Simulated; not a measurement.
Trial structure of In2SbAs, not yet relaxed:

```cif
data_structure
_symmetry_space_group_name_H-M 'Amm2'
_symmetry_Int_Tables_number 38
_cell_length_a 5.9862
_cell_length_b 7.0000
_cell_length_c 5.4301
_cell_angle_alpha 90.000
_cell_angle_beta 90.000
_cell_angle_gamma 90.000
_cell_volume 227.54
loop_
_atom_site_label
_atom_site_type_symbol
_atom_site_symmetry_multiplicity
_atom_site_Wyckoff_symbol
_atom_site_fract_x
_atom_site_fract_y
_atom_site_fract_z
_atom_site_occupancy
In1 In 4 e 0.50000 0.83801 0.52170 1
Sb1 Sb 2 b 0.50000 0.00000 0.05251 1
As1 As 2 a 0.00000 0.00000 0.86944 1
```

Level of theory: DFT PBE, scalar-relativistic, plane waves, PAW. Plane waves to 420 eV, a k mesh through Γ of 4×4×4 on the computed 4-atom cell and Gaussian smearing (0.10 eV); no spin polarisation.

Formation energies are uncorrected and refer to the elements' standard structures at the same level.

Q: How far from equilibrium is it?

A: The pressure is 25.1 GPa (the mean over three directions, positive in compression), the largest force is 1.60 eV/Å, and the energy is +1.85 eV/atom against the elements. The shortest distance is 2.27 Å.

Q: How much does it gain on relaxing, and where does it end?

A: Relaxing gains about 1.7 eV/atom (the start's value is from the coarse mesh, so the gain is rough) in 26 ionic steps and ends at +0.11 eV/atom on the finer mesh. The symmetry stays Amm2 (No. 38). The volume per atom grows by 3.4 %, from 28.4 to 29.4 Å³. The shortest distance goes from 2.27 Å (In–In) to 2.82 Å (Sb–As). Conventional cell: a = 3.802 Å, b = 9.907 Å, c = 6.244 Å. Around In lie 2 As at 2.97 Å, 2 Sb at 3.19–3.28 Å, 3 In at 3.41–3.58 Å, 2 In at 3.80 Å and 1 Sb at 3.93 Å; Sb is surrounded by 2 As at 2.82 Å and 4 In at 3.19–3.28 Å; around As lie 2 Sb at 2.82 Å and 4 In at 2.97 Å.

The last run used a 12×10×10 mesh (in the run's order of axes) for its 4-atom cell and Gaussian smearing of 0.10 eV. These runs have no spin–orbit coupling, which can matter for Sb. The reference form of As is held partly by dispersion forces, which this level lacks. The relaxation can't lower the symmetry of the start. A structure relaxed within its symmetry needn't be a true minimum. Another cell of In2SbAs relaxed alike, in R3m (a Materials Project cell), lies 271 meV/atom lower, so this cell isn't the stable form at this level.

Wall time of the runs with 4 atoms in the input, where recorded: PBE single point, 7.8 s; PBE cell relaxation (3 runs), 2.8 to 10 min each. They ran on one thread of Intel Xeon at 2.7 GHz. Launch command: `dft run input.yaml --threads 1 --pin off --max-ram 2560MiB --backend cpu --events-out ev --progress --plain --runs-dir out`. The times give a sense of scale, and aren't a controlled comparison. The hosts were shared, so the times are rough. The program was a development build.
